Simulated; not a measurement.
# TaP (I4_1md): a series of runs, part 2 of 2

Earlier steps stand in the parts before.

## 4. Relaxation of cell and atoms, BLYP+D3(BJ)

input.yaml reads:

```yaml
crystal:
  lattice:
    - [-1.6624996, 1.6624996, 5.70069652]
    - [1.6624996, -1.6624996, 5.70069652]
    - [1.6624996, 1.6624996, -5.70069652]
  atoms:
    - { symbol: Ta, position: [0.74958442, 0.74958442, 0.0] }
    - { symbol: Ta, position: [0.49958442, 0.99958442, 0.5] }
    - { symbol: P, position: [0.16641757, 0.16641757, 0.0] }
    - { symbol: P, position: [0.91641757, 0.41641757, 0.5] }
hamiltonian:
  xc: blyp
  pseudopotentials: { kind: paw }
  dispersion: d3bj
kpoints:
  mp_grid: { grid: [11, 11, 11] }
scf:
  occupations: { method: fermi_dirac, width: 0.05 }
output:
  forces: true
  stress: true
relax:
  f_tol: 0.01
  max_steps: 40
  cell: { stress_tol: 0.05 }
```

The run is started by

```console
$ dft run input.yaml --threads 2 --pin off --max-ram 5632MiB --backend cpu --events-out ev --progress --plain --runs-dir out
```

Wall time 17 s (2 threads of Intel Xeon 6975P-C (Granite Rapids), shared host); peak memory 0.53 GiB.

It converged, with:

```yaml
Free_energy: -21440.3522 eV
Relaxed_volume: 15.43 Å³/atom
Relaxed_cell: a = 6.104 Å, b = 6.104 Å, c = 6.104 Å, α = 148.55°, β = 148.55°, γ = 45.08°
Space_group_after_relaxing_to_0.05_Å: I4_1md (No. 109)
Energy_gained_by_relaxing: 4.5 meV/atom
Ionic_steps: 5
Pressure_after_relaxing: 0.0 GPa
```

Step by step:
```
step  energy change (eV)  largest force (eV/Å)  volume (Å³)
   1              0.0000                0.0063        63.02
   2             -0.0081                0.0284        60.82
   3             -0.0181                0.0018        61.74
   4             -0.0182                0.0014        61.72
   5             -0.0179                0.0015        61.72
```

Final structure:
```
CELL_PARAMETERS angstrom
-1.65441 1.65441 5.63736
1.65441 -1.65441 5.63736
1.65441 1.65441 -5.63736
ATOMIC_POSITIONS crystal
Ta 0.74940 0.74940 0.00000
Ta 0.49940 0.99940 0.50000
P 0.16661 0.16661 0.00000
P 0.91661 0.41661 0.50000
```

Caveat: the plane-wave basis is chosen anew once the cell has moved, so the energies of steps on either side of that aren't comparable; the PAW data sets come from PBE, with cores solved anew for the run's functional, which leaves a small shift of forces and pressure. Spin-orbit coupling is left out, which matters for the levels of Ta.

## 5. Relaxation of cell and atoms, BLYP+D4

input.yaml: that of step 4 with these lines changed.

```diff
@@ -13,3 +13,3 @@
   pseudopotentials: { kind: paw }
-  dispersion: d3bj
+  dispersion: d4
 kpoints:
@@ -21,2 +21,6 @@
   stress: true
+  write_density: true
+  write_potential: true
+  elf: true
+  volumetric_format: npy
 relax:
```

Potentials or basis: built-in PAW.

The run is started by

```console
$ dft run input.yaml --threads 2 --pin off --max-ram 5632MiB --backend cpu --events-out ev --progress --plain --runs-dir out
```

Standard output:

```text
Warning: RAYON_NUM_THREADS=2 ignored (pool sized by the plan → 2); use --threads N
basis.fft_grid_basis auto: the FFT boxes are laid along the combinations [[1, -1, 0], [0, 1, 0], [1, 0, 1]] of the cell's own vectors, 4.702, 6.167 and 3.325 Å long. The dense box has 32×45×24 points. Along the cell's own vectors, as sized, it would have 45×45×45, 2.64 times as many. Of the 8 symmetry operations that the crystal satisfies within crystal.symmetry.tolerance (time reversal apart; of a slab, those that keep its plane) the dense box along the cell's own vectors carries 8, and the one as laid loses 7 of those. basis.fft_grid_basis: typed keeps the cell's own vectors: state it where this run's energies or levels are differenced outside the engine with another run's, or held beside a run that keeps those vectors. Those combinations have planes normal to reciprocal vector 3, as the cell's own vectors have. Each planar average written beside output.write_density, output.write_potential has a row for each plane of the box: 24. The volumetric files lie along those combinations, not along the cell's own vectors: a cube or XSF file states them, and fields.json those of NumPy files.
Engine: dft, x86_64-unknown-linux-gnu
Pseudopotentials: kind: paw
Pseudopotential: Ta, paw, valence charge 13, recommended cutoff 420 eV (normal), Ta.paw
[... 113 lines left out ...]
  k-point 2: bands = ["-51.8333", "-51.8211", "-18.4991", "-18.4574", "-18.4342", "-18.3124", "-18.3001", "-18.2138", "3.6110", "5.6543", "10.0391", "11.6778", "12.4243", "12.8997", "13.1138", "14.3197", "15.3237", "15.4744", "16.5795", "16.7205", "18.4828", "19.5963"]
  k-point 125: bands = ["-51.8307", "-51.8304", "-18.4232", "-18.3984", "-18.3691", "-18.3612", "-18.2605", "-18.2451", "3.8628", "3.8879", "11.6837", "11.7761", "12.8558", "13.2025", "13.3248", "13.8440", "15.0024", "15.5558", "17.3166", "18.1323", "18.5525", "18.9786"]
--- Relaxed structure (4 steps of the walk, 4 accepted, 1 SCFs on fresh bases) ---
  F+E_penalty+E_count = -21437.88540692 eV   max|allowed force component| = 7.111e-3 eV/Å   (the final SCF, on the basis selected at the relaxed cell)
  cell:  # Å, volume = 63.7923 Å³
    - [-1.6694794026329427, 1.6694794026329427, 5.721975353584155]
    - [1.6694794026329427, -1.6694794026329427, 5.721975353584155]
    - [1.6694794026329427, 1.6694794026329427, -5.721975353584155]
  atoms:
    - { symbol: Ta, position: [0.7495955984203622, 0.7495955984203622, -1.8778746446091543e-33] }
    - { symbol: Ta, position: [0.49959559842036205, 0.9995955984203622, 0.5000000000000001] }
    - { symbol: P, position: [0.16640639157963782, 0.16640639157963782, 6.9593758976791585e-34] }
    - { symbol: P, position: [0.9164063915796379, 0.416406391579638, 0.5] }
```

rho_z.tsv:

```text
# z_ang	rho[e/angstrom^3]
# format = dft-planar-average/11
# lattice	-1.669479403	1.669479403	5.721975354
# lattice	1.669479403	-1.669479403	5.721975354
# lattice	1.669479403	1.669479403	-5.721975354
# sites	4
# site	73	-0.000000000	0.000000000	8.578335079
# site	73	1.669479403	-0.000000000	5.717347402
# site	15	0.000000000	0.000000000	1.904346543
# site	15	0.000000000	1.669479403	4.765334219
0.000000	5.723406e-1
0.257914	5.719009e-1
0.515828	5.700335e-1
0.773742	5.659723e-1
1.031656	5.602704e-1
1.289570	5.551217e-1
[... 16 lines left out ...]
5.674109	5.700335e-1
5.932023	5.719009e-1
```

v_z.tsv:

```text
# z_ang	v_es[eV]	v_tot[eV]
# format = dft-planar-average/11
# xc	blyp
# density_cutoff_ev	1680
# datasets	Ta=:simpson_from_first_knot:soft:shift=-278665	P=:simpson_from_first_knot:soft:shift=-536896
# lattice	-1.669479403	1.669479403	5.721975354
# lattice	1.669479403	-1.669479403	5.721975354
# lattice	1.669479403	1.669479403	-5.721975354
# sites	4
# site	73	-0.000000000	0.000000000	8.578335079
# site	73	1.669479403	-0.000000000	5.717347402
# site	15	0.000000000	0.000000000	1.904346543
# site	15	0.000000000	1.669479403	4.765334219
0.000000	5.255188e0	-6.291697e0
0.257914	5.334388e0	-6.214765e0
0.515828	5.559123e0	-5.992250e0
0.773742	5.888302e0	-5.659588e0
1.031656	6.239090e0	-5.302346e0
1.289570	6.506356e0	-5.031359e0
[... 16 lines left out ...]
5.674109	5.559123e0	-5.992250e0
5.932023	5.334388e0	-6.214765e0
```

It took 21 s on 2 threads of Intel Xeon 6975P-C (Granite Rapids), shared host; peak memory 0.56 GiB.

What came out:

```yaml
Free_energy: -21437.8854 eV
Relaxed_volume: 15.95 Å³/atom
Relaxed_cell: a = 6.190 Å, b = 6.190 Å, c = 6.190 Å, α = 148.71°, β = 148.71°, γ = 44.84°
Space_group_after_relaxing_to_0.05_Å: I4_1md (No. 109)
Energy_gained_by_relaxing: 1.5 meV/atom
Ionic_steps: 5
Pressure_after_relaxing: 0.0 GPa
Largest_force_after_relaxing: 0.007 eV/Å
Band_gap_on_the_k_mesh: none (metal or under the smearing width)
```

Forces in eV/Å, atoms in the order of the input:
```
Ta   0.000  0.000 -0.007
Ta   0.000  0.000 -0.007
P    0.000  0.000  0.007
P    0.000  0.000  0.007
```

The path:
```tsv
step	energy change (eV)	largest force (eV/Å)	volume (Å³)
1	0.0000	0.0053	63.02
2	-0.0032	0.0018	64.29
3	-0.0057	0.0055	63.80
4	-0.0057	0.0071	63.79
5	-0.0059	0.0071	63.79
```

Final structure:
```cif
data_structure
_symmetry_space_group_name_H-M 'P 1'
_symmetry_Int_Tables_number 1
_cell_length_a 6.1899
_cell_length_b 6.1899
_cell_length_c 6.1899
_cell_angle_alpha 148.706
_cell_angle_beta 148.706
_cell_angle_gamma 44.844
_cell_volume 63.79
loop_
_atom_site_label
_atom_site_type_symbol
_atom_site_fract_x
_atom_site_fract_y
_atom_site_fract_z
_atom_site_occupancy
Ta1 Ta 0.74960 0.74960 0.00000 1
Ta2 Ta 0.49960 0.99960 0.50000 1
P1 P 0.16641 0.16641 0.00000 1
P2 P 0.91641 0.41641 0.50000 1
```

Caveat: the plane-wave basis is chosen anew once the cell has moved, so the energies of steps on either side of that aren't comparable; pairwise dispersion overbinds metals, which lowers pressure and volume; the PAW data sets come from PBE, with cores solved anew for the run's functional, which leaves a small shift of forces and pressure. The run has no spin-orbit coupling, so splittings on Ta are missing.

## 6. The runs side by side

```tsv
level	gap on the mesh (eV)	pressure (GPa)	relaxed volume (Å³/atom)
revPBE+D3(BJ)	0.01	0.0	15.15
revPBE+D4	-	0.0	15.51
BLYP+D3(BJ)	-	0.0	15.43
BLYP+D4	none	0.0	15.95
```

Alike in all rows: task relaxation of cell and atoms; potentials or basis built-in PAW; no spin polarisation; cell relaxed; k mesh 11 × 11 × 11; cutoff (eV) 420; smearing fermi-dirac 0.05 eV.

Caveats: the plane-wave basis is chosen anew once the cell has moved, so the energies of steps on either side of that aren't comparable; the PAW data sets come from PBE, with cores solved anew for the run's functional, which leaves a small shift of forces and pressure; odd divisions of the mesh miss points on the zone boundary, where band edges often lie, so the gap on the mesh can be too wide (some runs); spin-orbit coupling is left out, which moves the levels of the heavy elements (some runs); pairwise dispersion overbinds metals, which lowers pressure and volume (some runs).

Absolute energies hang on the potentials; compare differences alone.
